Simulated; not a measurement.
## MnCuO₂ (C2/m): free moments from the typed start

The calculation used DFT, LDA, PAW with the program's default frozen-core files, scalar-relativistic.

Command: `dft run input.yaml --threads 2 --pin off --max-ram 6144MiB --backend cpu --events-out ev --progress --plain --runs-dir out`

```yaml
crystal:
  lattice:
    - [2.765, -1.442, 0.0]
    - [2.765, 1.442, 0.0]
    - [-1.4867050749, 0.0, 5.7075486875]
  atoms:
    - { symbol: Mn, position: [0.0, 0.0, 0.0], spin: 4.0 }
    - { symbol: Cu, position: [0.5, 0.5, 0.5] }
    - { symbol: O, position: [0.416, 0.416, 0.143] }
    - { symbol: O, position: [0.584, 0.584, 0.857] }
magnetization:
  spin_polarized: true
kpoints:
  mp_grid: { grid: [11, 11, 5] }
scf:
  occupations: { method: fermi_dirac, width: 0.05 }
  lower_state_search: "off"
hamiltonian:
  xc: lda
  pseudopotentials: { kind: paw }
output:
  forces: true
  stress: true
  eigenvalues: true
  populations: true
```

The program prints:

```
Engine: dft
Pseudopotentials: kind: paw
Pseudopotential: Mn, paw, valence charge 15, recommended cutoff 420 eV (normal), Mn.paw
Pseudopotential: Cu, paw, valence charge 19, recommended cutoff 420 eV (normal), Cu.paw
Pseudopotential: O, paw, valence charge 6, recommended cutoff 420 eV (normal), O.paw
Functional definition: SPW92
  exchange = slater_x
  correlation = pw_c
Crystal: 4 atoms, lattice volume = 45.513 Å³
Basis set: ecut = 420 eV, 883 PW (Γ)
Bands: 30, of which v1, the nominal top of the filled ones, is band 23 counted from 1 (22 counted from 0)
Symmetry: 4 space group operations
Space group: C2/m (ITA 12), of the structure as read, at distance tolerance 3.6e-5 Å
Magnetic group: BNS 12.58 (UNI 65), of the structure as read, at distance tolerance 3.6e-5 Å
k-points: 168 of 605
Non-local potential: Mn, projectors of the file, l = 0: 3, l = 1: 2, l = 2: 3, l = 3: 1
Non-local potential: Cu, projectors of the file, l = 0: 3, l = 1: 2, l = 2: 3, l = 3: 1
Non-local potential: O, projectors of the file, l = 0: 2, l = 1: 2, l = 2: 1
PAW form: soft (Blöchl's): semilocal exchange-correlation on the pseudo side does not see the compensation charge
PAW frozen core: Mn, regenerated for the run's functional, and the local potential with it (the file was generated under x = pbe(κ = 0.804, μ = 0.2195149727645171), c = pbe(β = 0.06672455060314922))
PAW frozen core: Cu, regenerated for the run's functional, and the local potential with it (the file was generated under x = pbe(κ = 0.804, μ = 0.2195149727645171), c = pbe(β = 0.06672455060314922))
PAW frozen core: O, regenerated for the run's functional, and the local potential with it (the file was generated under x = pbe(κ = 0.804, μ = 0.2195149727645171), c = pbe(β = 0.06672455060314922))
PAW one-centre angular grid: Mn, 590 points (default); XC on 64 Gauss nodes
PAW one-centre angular grid: Cu, 590 points (default); XC on 64 Gauss nodes
PAW one-centre angular grid: O, 110 points (default); XC on 64 Gauss nodes
Initial density: superposition of atomic densities (chi_scale 0.1, normalization cell, long waves kept (reshape's long-wave potential 0.39 eV rms))
Starting moments: Σ|m| = 4 μB on 1 of 4 sites
Initial wavefunctions: pseudopotential atomic-orbital guess
Functional: x = slater, c = lda
SCF iter   1: F=—  HF=-11506.994266 eV  |F-HF|=—  |Δ(HF+E_count)|=         —  Δρ=1.42e-1 (↑6.07e-2 ↓1.42e-1)  dr2=1.53e1  dr2_m=1.27e0  M=2.697 μB ∫|m|=2.780 μB  β_m=0.30  ethr=3.10e-3  ⟨swp⟩=5.4  Hψ=34878  notcnv=0
preconditioner: auto → Kerker (q_TF=auto, 2.733 Å⁻¹)  [metal: Δε(μ)=0.002 eV  Ē_g=10.229 eV  σ=0.050 eV  W_gap=0.01  n_scr=16 (ndim 8)  ℏωp=30.1 eV  f_vac=0.001  D(μ)=4.21/eV (n_scr^D=46)]
spin=Collinear: Kerker preconditioning applied to the charge; magnetization (m = ρ↑ − ρ↓) channel mixes plain (no charge-response kernel on spin).
SCF iter   2: F=—  HF=-11505.536357 eV  |F-HF|=—  |Δ(HF+E_count)|=    1.46e0  Δρ=4.75e-2 (↑4.75e-2 ↓2.44e-2)  dr2=9.75e-1  dr2_m=2.42e-1  M=3.572 μB ∫|m|=3.624 μB  β_m=0.30  ethr=3.10e-3  ⟨swp⟩=3.0  Hψ=22252  notcnv=0  defer=396
SCF iter   3: F=—  HF=-11505.510898 eV  |F-HF|=—  |Δ(HF+E_count)|=   2.55e-2  Δρ=2.73e-2 (↑2.73e-2 ↓1.94e-2)  dr2=2.34e-1  dr2_m=1.14e-1  M=3.613 μB ∫|m|=3.648 μB  β_m=0.30  ethr=2.12e-3  ⟨swp⟩=2.6  Hψ=16084  notcnv=0  defer=292
SCF iter   4: F=—  HF=-11505.551139 eV  |F-HF|=—  |Δ(HF+E_count)|=   4.02e-2  Δρ=1.84e-2 (↑1.84e-2 ↓1.37e-2)  dr2=1.28e-1  dr2_m=6.21e-2  M=3.590 μB ∫|m|=3.623 μB  β_m=0.30  ethr=5.09e-4  ⟨swp⟩=2.5  Hψ=15118  notcnv=0  defer=265
Mixer restart at iter 4: flushing history
spin-set hold released at iteration 4 (the charge has settled, or the pull on large starting moments outlasts its swing): the magnetisation degrees of freedom join the quasi-Newton model from the next iteration; the mixer history was flushed
SCF iter   5: F=—  HF=-11505.570895 eV  |F-HF|=—  |Δ(HF+E_count)|=   1.98e-2  Δρ=1.40e-2 (↑1.40e-2 ↓1.08e-2)  dr2=8.78e-2  dr2_m=3.47e-2  M=3.587 μB ∫|m|=3.617 μB  β_m=0.65  ethr=2.79e-4  ⟨swp⟩=2.0  Hψ=11732  notcnv=0  defer=265
SCF iter   6: F=—  HF=-11505.614424 eV  |F-HF|=—  |Δ(HF+E_count)|=   4.35e-2  Δρ=9.73e-3 (↑9.54e-3 ↓9.73e-3)  dr2=1.47e-1  dr2_m=1.33e-3  M=3.544 μB ∫|m|=3.568 μB  β_m=0.49  ethr=1.91e-4  ⟨swp⟩=2.5  Hψ=17704  notcnv=0  defer=265
SCF iter   7: F=—  HF=-11505.590964 eV  |F-HF|=—  |Δ(HF+E_count)|=   2.35e-2  Δρ=1.95e-3 (↑1.94e-3 ↓1.95e-3)  dr2=1.09e-2  dr2_m=3.50e-4  M=3.570 μB ∫|m|=3.589 μB  β_m=0.73  ethr=1.91e-4  ⟨swp⟩=2.0  Hψ=17103  notcnv=0  defer=282
SCF iter   8: F=—  HF=-11505.590149 eV  |F-HF|=—  |Δ(HF+E_count)|=   8.16e-4  Δρ=1.90e-3 (↑1.90e-3 ↓1.66e-3)  dr2=8.71e-3  dr2_m=2.57e-5  M=3.573 μB ∫|m|=3.591 μB  β_m=0.62  ethr=2.37e-5  ⟨swp⟩=2.2  Hψ=16614  notcnv=0  defer=282
SCF iter   9: F=—  HF=-11505.589175 eV  |F-HF|=—  |Δ(HF+E_count)|=   9.74e-4  Δρ=1.05e-3 (↑1.05e-3 ↓9.03e-4)  dr2=1.84e-3  dr2_m=1.47e-5  M=3.575 μB ∫|m|=3.593 μB  β_m=0.72  ethr=1.89e-5  ⟨swp⟩=2.1  Hψ=12652  notcnv=0  defer=282
SCF iter  10: F=—  HF=-11505.588875 eV  |F-HF|=—  |Δ(HF+E_count)|=   3.00e-4  Δρ=3.43e-4 (↑3.43e-4 ↓2.87e-4)  dr2=2.45e-4  dr2_m=4.14e-6  M=3.579 μB ∫|m|=3.596 μB  β_m=0.81  ethr=4.00e-6  ⟨swp⟩=2.0  Hψ=11132  notcnv=0  defer=282
SCF iter  11: F=—  HF=-11505.588833 eV  |F-HF|=—  |Δ(HF+E_count)|=   4.16e-5  Δρ=1.86e-4 (↑1.19e-4 ↓1.86e-4)  dr2=2.85e-5  dr2_m=1.40e-6  M=3.581 μB ∫|m|=3.598 μB  β_m=0.90  ethr=5.34e-7  ⟨swp⟩=2.4  Hψ=14194  notcnv=0  defer=282
SCF iter  12: F=—  HF=-11505.588838 eV  |F-HF|=—  |Δ(HF+E_count)|=   4.41e-6  Δρ=7.41e-5 (↑7.41e-5 ↓5.24e-5)  dr2=3.19e-6  dr2_m=7.02e-7  M=3.582 μB ∫|m|=3.599 μB  β_m=0.89  ethr=6.19e-8  ⟨swp⟩=2.1  Hψ=12047  notcnv=0  defer=282
SCF iter  13: F=—  HF=-11505.588837 eV  |F-HF|=—  |Δ(HF+E_count)|=   4.40e-7  Δρ=2.14e-5 (↑1.78e-5 ↓2.14e-5)  dr2=4.76e-7  dr2_m=3.88e-9  M=3.582 μB ∫|m|=3.599 μB  β_m=0.88  ethr=6.94e-9  ⟨swp⟩=2.1  Hψ=14720  notcnv=0  defer=282
SCF iter  14: F=—  HF=-11505.588838 eV  |F-HF|=—  |Δ(HF+E_count)|=   1.01e-7  Δρ=2.05e-5 (↑1.50e-5 ↓2.05e-5)  dr2=4.93e-7  dr2_m=6.86e-9  M=3.582 μB ∫|m|=3.599 μB  β_m=0.94  ethr=1.03e-9  ⟨swp⟩=2.0  Hψ=14345  notcnv=0  defer=282
SCF iter  15: F=—  HF=-11505.588837 eV  |F-HF|=—  |Δ(HF+E_count)|=   3.34e-8  Δρ=9.36e-6 (↑9.36e-6 ↓9.08e-6)  dr2=1.13e-7  dr2_m=1.78e-9  M=3.582 μB ∫|m|=3.599 μB  β_m=0.78  ethr=1.03e-9  ⟨swp⟩=2.0  Hψ=11922  notcnv=0  defer=282
SCF iter  16: F=-11505.588837 eV  HF=-11505.588837 eV  |F-HF|=3.77e-8  |Δ(HF+E_count)|=   1.53e-8  Δρ=5.06e-6 (↑4.97e-6 ↓5.06e-6)  dr2=3.80e-8  dr2_m=3.73e-10  M=3.582 μB ∫|m|=3.599 μB  ethr=2.17e-10  ⟨swp⟩=6.1  Hψ=31351  notcnv=0
SCF 1 converged in 16 iterations: F = -11505.588837 eV  dr2 = 3.80e-8
  greatest PAW one-centre occupation: 1.003 electrons in one spin orbital (limit 2), on the Mn atom at site 0 (counted from 0), in its partial waves of l = 1
SCF converged after 16 iterations
Magnetization: 3.5818 μB (24.7909 up, 21.2091 down)
Absolute magnetization: 3.6027 μB (∫|ρ↑−ρ↓|, with the PAW one-centre terms)
Spin contamination: 0.0596 ħ² per cell (⟨S²⟩ above its minimum at these occupations)
Per-site moments (μB) at R_I (Å): [(2.693012270623382, 0.7383638023643749), (0.024478501093482014, 0.8409518238388447), (0.0778870301037946, 0.7383638023643749), (0.07788703010379441, 0.7383638023643749)]
Free energy (F): -11505.588837 eV
Harris-Foulkes:  -11505.588837 eV  (|F-HF|=3.77e-8)
Internal energy: -11505.573437 eV  (E = F + TS)
E sigma→0 (E₀):  -11505.581137 eV
Entropy (-TS):   -0.015400 eV (-3.850 meV/atom)
Fermi energy:    11.310099 eV
--- Per-component energies (eV) ---
  E_band       = -756.181694
  E_kinetic    = 952.392211
  E_local      = -7702.956909  (includes V_loc(G=0)·N_el)
  E_nonlocal   = 749.309579
  E_hartree    = 3260.079995
  E_xc         = -344.262072
  E_vxc        = -443.758654  (∫ρ·V_xc dr)
  E_paw        = -3134.630285  (= ΣΔE_a)
  E_vpaw       = -831.338959  (= ΣTr[D̂ρ^β])
  E_aug_tail   = 0.005255  (compensation charges beyond the density's cutoff)
  E_ewald      = -5286.538666
  E_core_change = 1.027456  (= ΣΔE_core)
  E_smearing   = -0.015400  (= −TS)
  E_closure    = -0.000000  (closes the sum)
  Σ components = -11505.588837   (vs F -11505.588837, Δ=0.00e0)
--- Forces (eV/Å), atoms counted from 1 ---
  atom   1  Mn     0.00000000     0.00000000    -0.00000000
  atom   2  Cu     0.00000000     0.00000000    -0.00000000
  atom   3  O     -2.59343333     0.00000000     4.93624417
  atom   4  O      2.59343333    -0.00000000    -4.93624417
  max |Σ_I F_I| component: 4.44e-16 eV/Å
--- Stress (GPa, compression-positive) ---
        6.531470      -0.000000     -13.926357
       -0.000000      15.209770      -0.000000
      -13.926357      -0.000000      -2.571575
  P = ⅓ Tr σ = 6.3899 GPa (63.899 kbar)
--- Band table (eV; the first three rows and the last of 336) ---
  k-point 0 ↑: bands = ["-100.3691", "-70.0035", "-58.2967", "-58.1705", "-58.1263", "-39.2414", "-39.1692", "-38.8814", "-10.0889", "-7.3597", "2.2616", "3.1871", "3.8769", "6.6633", "6.9702", "7.3609", "8.1947", "8.3237", "8.3280", "8.5725", "8.8015", "8.8737", "8.9428", "9.5461", "11.7130", "12.0745", "14.3411", "16.7469", "19.4441", "21.6520"]
  k-point 1 ↑: bands = ["-100.3691", "-70.0035", "-58.2967", "-58.1705", "-58.1263", "-39.2414", "-39.1692", "-38.8814", "-10.0737", "-7.3940", "2.4405", "3.1946", "3.9132", "6.0868", "7.1408", "7.2824", "7.9474", "8.3376", "8.3647", "8.5717", "8.7969", "9.0340", "9.0647", "9.8555", "11.7983", "12.0680", "14.3072", "16.4365", "19.1754", "22.2466"]
  k-point 2 ↑: bands = ["-100.3691", "-70.0035", "-58.2967", "-58.1705", "-58.1263", "-39.2414", "-39.1692", "-38.8814", "-10.0486", "-7.4499", "2.7826", "3.2067", "4.0362", "5.2973", "7.1706", "7.2346", "7.7209", "8.3500", "8.4318", "8.5118", "8.7892", "9.1712", "9.3038", "10.1588", "11.8537", "12.3035", "14.2513", "15.7986", "19.0110", "23.0078"]
  k-point 167 ↓: bands = ["-100.3485", "-66.5505", "-58.2708", "-58.1565", "-58.1126", "-36.1356", "-35.9730", "-35.2639", "-8.7478", "-7.5832", "3.1495", "4.0168", "4.6123", "6.1641", "6.4580", "6.9126", "7.9941", "8.8936", "9.0519", "9.1282", "9.8808", "11.9793", "12.0526", "12.4143", "12.9528", "13.7378", "14.8173", "15.9644", "20.6635", "21.2266"]
--- Löwdin populations: 4 sites ---
  site symbol       q [e]    m [muB]
     0     Mn     13.8106     3.2371
     1     Cu     18.5280     0.0505
     2      O      6.7336     0.1315
     3      O      6.7336     0.1315
  spilling = 0.004222 (of n_electrons = 46.000000)
```

populations.tsv:

```
# site	symbol	l	j	q_up	q_dn
# orbitals = lowdin
# n_electrons = 46.000000
# spilling = 0.004222
0	Mn	0_3S	-	0.999344	0.999409
0	Mn	0_4S	-	0.247057	0.197864
0	Mn	1_3P	-	2.998087	2.997105
0	Mn	2_3D	-	4.279355	1.092339
1	Cu	0_3S	-	0.999298	0.999293
1	Cu	0_4S	-	0.425925	0.385690
1	Cu	1_3P	-	2.999593	2.999536
1	Cu	2_3D	-	4.864470	4.854228
2	O	0_2S	-	0.901839	0.883178
2	O	1_2P	-	2.530698	2.417881
3	O	0_2S	-	0.901839	0.883178
3	O	1_2P	-	2.530698	2.417881
```

Site moments (μB): Mn1 2.69, Cu2 0.02, O3 0.08, O4 0.08. Cell moment 3.58 μB.

The magnetic group in the log treats spin as a scalar label, without spin–orbit coupling.

The PAW files were made with PBE; the program remakes their cores once for the run's functional and then keeps them frozen. The runs typed with the search for lower states off end where their start leads. The magnetic state is the one that this cell and start allow. It needn't be the compound's measured order, which may need a larger cell or be absent.

It took 18 s on 2 threads of Arm Neoverse V2 (shared host), peak memory 0.56 GiB.
